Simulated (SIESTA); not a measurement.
**PtRh under changes of volume**

One of the cells (14.557 Å³/atom); the others are scaled copies at fixed shape and fractional positions:

```
CELL_PARAMETERS angstrom
1.37026 0.79112 4.47624
-1.37026 0.79112 4.47624
0.00000 -1.58224 4.47624
ATOMIC_POSITIONS crystal
Pt 0.00000 0.00000 0.00000
Rh 0.50000 0.50000 0.50000
```

The cell comes from a database or a generator and needn't be the stable form of this composition.

| Quantity | Value |
| --- | --- |
| Program | SIESTA 5.4.2 |
| Functional | LDA |
| Potentials or basis | PseudoDojo 0.4 standard (LDA files) |
| Basis | DZP (energy shift 0.003 Ry; two zetas on semicore shells) |
| Grid cutoff | 800 Ry |
| Energy shift | 0.003 Ry |
| k mesh | 11 × 11 × 11 |
| Occupations | fermi-dirac, width 0.05 eV |
| Spin | no spin polarisation |

```csv
volume (Å³/atom),energy over the lowest point (meV/atom),pressure (GPa)
13.684,?,?
13.975,2.99,5.2
14.266,0.00,-1.4
14.557,8.33,-7.3
14.848,26.83,-12.6
15.140,54.19,-17.1
15.431,89.25,-21.1
```

Problem. What does the run at 13.684 Å³/atom give?

Solution. Energy over the lowest point 18.72 meV/atom; pressure 12.7 GPa.

Worked out: A Birch-Murnaghan fit of order 3 (a polynomial in V^(-2/3)) to the other rows has its minimum at 14.19 Å³/atom with B0 = V·E''(V) = 316 GPa and B' = 5.2 at fixed shape and positions, which overstates the stiffness. It gives 19.00 meV/atom at 13.684 Å³/atom, against the run's 18.72, and -dE/dV = 12.7 GPa, against 12.7.

Energies are extrapolated to zero smearing.

Caveats: short orbitals over semicore shells can move pressures by several GPa; the basis of atomic orbitals isn't converged, which shifts pressures, moduli and gaps.

Timing: 7 timed runs behind this (LDA single point; inputs of 2 atoms) needed 2.4 to 3.2 min of wall time each (median 2.6 min), on one thread of Intel Xeon 6975P-C (Granite Rapids). Launch command of the longest: `siesta < PtRh.fdf > PtRh.out 2>&1`. The hosts were shared with other jobs.
